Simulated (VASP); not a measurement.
Runs of VASP 6.6.1 on CaF2. All rows change the cell; the cell of one of them follows. It takes space group I4/mmm (No. 139, tetragonal). The conventional cell has a = 3.863 Å, b = 3.863 Å, c = 5.899 Å, α = 90.00°, β = 90.00°, γ = 90.00°. Around Ca (site symmetry 4/mmm) lie 8 F at 2.43 Å. F (site symmetry -4m2) is surrounded by 4 Ca at 2.43 Å and 4 F at 2.73 Å. 

| cell | gap on the mesh (eV) | pressure (GPa) |
| --- | --- | --- |
| strain +0.000 along x and y, +0.080 along z, atoms carried along | (a) | -6.8 |
| strain -0.080 along x and y, +0.000 along z, atoms carried along | 7.62 | 18.0 |
| strain -0.040 along x and y, +0.000 along z, atoms carried along | 7.43 | 6.2 |
| strain +0.000 along x and y, +0.040 along z, atoms carried along | (b) | -4.5 |

Alike in all rows: task single point; level PBEsol; potentials or basis VASP PAW PBE potentials, release 64 (Ca_sv, F); no spin polarisation; k mesh 8 × 8 × 8; cutoff (eV) 520; smearing gaussian 0.05 eV.

Estimate the missing entries.

(a) 6.40; (b) 6.76.

Caveats: the PAW data sets were made with another functional, which shifts forces and pressure a little (some runs); so large a pressure means that the cell lies far from this level's equilibrium, or that cutoff or potentials fall short (some runs); the potentials were made for another functional, which shifts forces and pressure (some runs).

A k mesh can miss the band edges.

Run times: 4 timed runs behind this (PBEsol single point; inputs of 3 atoms) took 22 to 41 s of wall time each, on one MPI rank of Intel Xeon Platinum 8488C (Sapphire Rapids). Launch command: `mpirun -np 1 vasp_std > vasp.out`. The hosts were shared, so the times are rough.
